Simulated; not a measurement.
# Rb₂CO₃: ¹⁷O NMR of the central transition

Cell: a computed structure from the Materials Project (it need not be an observed phase), taken as it stands.

Space group P2_1/c (No. 14); a = 5.8586, b = 10.0276, c = 7.4069 Å, β = 98.43°.

```
site  Wyckoff  site symmetry       x       y       z
 Rb1       4e              1  0.2624  0.2754  0.0251
 Rb5       4e              1  0.2406  0.9178  0.1887
   C       4e              1  0.2487  0.5822  0.2608
 O13       4e              1  0.0705  0.8467  0.7856
 O17       4e              1  0.4123  0.8667  0.6827
 O21       4e              1  0.2628  0.4594  0.3178
```

One atom of each set is listed.

Computed with an electronic-structure code: DFT, r2SCAN, plane waves and PAW, scalar-relativistic, 500 eV cutoff, Γ-centred 4×2×3 k-points, Fermi–Dirac smearing 0.02 eV.

¹⁷O has I = 5/2 and Q = -25.58 mb (Pyykkö 2018); at 28.2 T its Larmor frequency is ν₀ = 162.8 MHz. Only the quadrupole interaction is simulated: positions count from each site's isotropic chemical shift, and J coupling is left out, as are shift anisotropy and dipolar coupling, which fast spinning averages.

(1) What does the ¹⁷O spectrum (fast magic-angle spinning) show for each site?

## Answers

(1) 

```json
{"site": "O13", "first shell": "1 C at 1.30 Å; also 5 Rb at 2.84–3.09 Å", "C_Q (MHz)": "7.69", "η": "0.95", "P_Q (MHz)": "8.78", "δ_QIS (ppm)": "-17.4", "breadth (kHz)": "6.27"}
{"site": "O17", "first shell": "1 C at 1.30 Å; also 4 Rb at 2.78–3.03 Å", "C_Q (MHz)": "7.71", "η": "0.92", "P_Q (MHz)": "8.72", "δ_QIS (ppm)": "-17.2", "breadth (kHz)": "6.24"}
{"site": "O21", "first shell": "1 C at 1.30 Å; also 5 Rb at 2.81–3.03 Å", "C_Q (MHz)": "7.66", "η": "0.97", "P_Q (MHz)": "8.78", "δ_QIS (ppm)": "-17.5", "breadth (kHz)": "6.25"}
```

δ_QIS = −(ν_Q²/30ν₀²)[I(I+1) − 3/4](1 + η²/3) × 10⁶ ppm with ν_Q = 3|C_Q|/[2I(2I−1)]; it falls as 1/B₀² in ppm, and the breadth as 1/B₀ in kHz.

The largest force is 0.3 eV/Å, so the atoms aren't at the calculated equilibrium and relaxing them would move these values.

Run time: the run behind this (24 atoms in its input) needed 2.5 min on one thread of Arm Neoverse V1. The command was `dft run input.yaml --threads 1 --pin off --max-ram 2560MiB --backend cpu --events-out ev --progress --plain --runs-dir out`. The host was shared, so the time is rough. The program was a development build.
